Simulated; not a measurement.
# Ta2Cd2O7 with Ga replacing Cd: Gradients around a point defect

Defect: Ga replacing Cd, cell charge +1, 22 atoms; a cell of Ta2Cd2O7 (space group Fd-3m) built from an entry of the Crystallography Open Database (COD), with the ions relaxed around the defect (PBE).

```cif
data_Ta4Cd3GaO14
_symmetry_space_group_name_H-M 'R-3m:H'
_symmetry_Int_Tables_number 166
_cell_length_a 7.3398
_cell_length_b 7.3398
_cell_length_c 17.9787
_cell_angle_alpha 90.000
_cell_angle_beta 90.000
_cell_angle_gamma 120.000
loop_
_atom_site_label
_atom_site_type_symbol
_atom_site_symmetry_multiplicity
_atom_site_Wyckoff_symbol
_atom_site_fract_x
_atom_site_fract_y
_atom_site_fract_z
Ta1 Ta 3 b 0.0000 0.0000 0.5000
Ta2 Ta 9 e 0.8333 0.1667 0.6667
Ga Ga 3 a 0.0000 0.0000 0.0000
Cd Cd 9 d 0.1667 0.8333 0.8333
O9 O 6 c 0.0000 0.0000 0.8957
O11 O 18 h 0.7991 0.2009 0.7746
O12 O 18 h 0.1309 0.2617 0.6882
```

One atom of each set is listed; the run and its k-mesh use a cell of 22 atoms with edges of 7.34, 7.34, 7.34 Å.

Method: Kohn–Sham DFT, PBE, plane waves and PAW, scalar-relativistic, 420 eV cutoff, Γ-centred 3×3×3 k-points, Fermi–Dirac smearing 0.01 eV, cell charge +1.

C_Q = eQV_zz/h, which is 24.18 MHz for Q = 1 b and V_zz = 10²¹ V/m²; η = (V_xx − V_yy)/V_zz.

Moments used: Q(69Ga) = 171.0 mb; Q(17O) = -25.58 mb; Q(181Ta) = 3170 mb. A dash for C_Q marks nuclei without such a moment.

The last gradient column comes from a run on the pure host: its own cell of 22 atoms at the same lattice, PBE, 4×4×4 k-points, ions relaxed with PBE. Small differences can come from the two k-meshes. Its pressure is 6 GPa.

Problem. What gradients do the nuclei at and around the defect feel?

Solution. The run is not spin-polarised.

| site | atoms alike | distance (Å) | to the next image (Å) | V_zz (10²¹ V/m²) | η | C_Q (MHz) | V_zz (η) in the pure host |
| --- | --- | --- | --- | --- | --- | --- | --- |
| Ga | 1 | 0.00 | 7.34 | -21.6 | 0.00 | -89.3 | Cd -14.72 (0.00) |
| O9 | 2 | 1.88 | 5.91 | 9.70 | 0.00 | -6.00 | 0.00 |
| O12 | 6 | 2.60 | 5.28 | 0.75 | 0.47 | -0.466 | 0.59 (0.81) |
| Ta2 | 3 | 3.67 | 3.67 | 12.90 | 0.69 | 989 | 9.48 (0.00) |
| Cd | 3 | 3.67 | 3.67 | -6.65 | 0.52 | – | -14.72 (0.00) |
| O11 | 6 | 4.17 | 4.17 | 1.38 | 0.51 | -0.857 | 0.59 (0.81) |
| Ta1 | 1 | 5.19 | 5.19 | 18.20 | 0.00 | 1395 | 9.48 (0.00) |

Against the pure host, among the host's own atoms, the gradient tensor moves most on Cd at 3.67 Å, by 10.38 along its most changed direction (V_zz from -14.72 to -6.65); on Ta1, the farthest listed (5.19 Å), it moves by 8.72.

The impurity has 2 O at 1.88 Å, angle 180°; also 6 O at 2.60 Å.

The defect repeats with the cell of 22 atoms, so it feels its images. Ta2, Cd, O11 and Ta1 lie about as near to a second image as to the first, so V_zz and η there (zeros too) aren't those beside a lone defect. The relaxation keeps the site symmetry -3m of the start, so the impurity can't leave its site, and an angle of 180° at it is imposed, not found; a start off the site could end lower. A uniform background compensates the cell's charge. Without spin–orbit coupling the gradients at and beside Ta can be off by some per cent, at some sites by more. With these PAW files V_zz is typically within 2 to 3 % of all-electron values, but misses above 10 % occur on Ta.

Of two timed runs behind this (inputs of 22 atoms), the shorter took 37 s of wall time and the longer 66 s, on 1 to 4 threads of Arm Neoverse N1 or Arm Neoverse V2. Launch command of the longer: `dft run input.yaml --threads 1 --pin off --max-ram 2560MiB --backend cpu --events-out ev --progress --plain --runs-dir out`. The machines were shared, so the times are rough. The program was a development build.
